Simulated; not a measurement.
Crystal: MgO2.

```xyz
12
Lattice="4.8286 0.0000 0.0000 0.0000 4.8286 0.0000 0.0000 0.0000 4.8286" Properties=species:S:1:pos:R:3 pbc="T T T"
Mg    0.0000    0.0000    0.0000
Mg    2.4143    0.0000    2.4143
Mg    2.4143    2.4143    0.0000
Mg    0.0000    2.4143    2.4143
O     2.8461    4.3968    0.4318
O     4.3968    0.4318    2.8461
O     0.4318    2.8461    4.3968
O     1.9825    1.9825    1.9825
O     2.8461    2.8461    2.8461
O     4.3968    1.9825    0.4318
O     0.4318    4.3968    1.9825
O     1.9825    0.4318    4.3968
```

The cell is a database's computed one.

Base run:

| Item | Value |
| --- | --- |
| Program | unnamed code |
| Functional | RPBE |
| Potentials or basis | built-in PAW |
| Cutoff | 420 eV (not typed: the program's choice for these potentials) |
| k mesh | 6 × 6 × 6 |
| Occupations | fermi-dirac, width 0.05 eV |
| Spin | no spin polarisation |

Its results: band gap on the k mesh 4.08 eV, indirect (least direct gap 4.20 eV); pressure 10.7 GPa; largest force 0.008 eV/Å.

Question: The run is repeated on the same cell with these changes: functional from RPBE to PBE; k mesh from 6 × 6 × 6 to 10 × 10 × 10. What comes out?

Answer: Band gap on the k mesh 3.97 eV, indirect (least direct gap 4.09 eV); pressure 5.6 GPa; largest force 0.081 eV/Å.

Several settings changed at once, so the effect can't be laid on one alone.

Caveats: the PAW data sets come from PBE, with cores solved anew for the run's functional, which leaves a small shift of forces and pressure (some runs).

Wall time of the runs with 12 atoms in the input: PBE single point, 11 s; RPBE band structure, 19 s. They ran on 2 threads of Arm Neoverse V1. Launch command: `dft run input.yaml --threads 2 --pin off --max-ram 5120MiB --backend cpu --events-out ev --progress --plain --runs-dir out`. The times give a sense of scale, and aren't a controlled comparison. The hosts were shared with other jobs. The program was a development build.
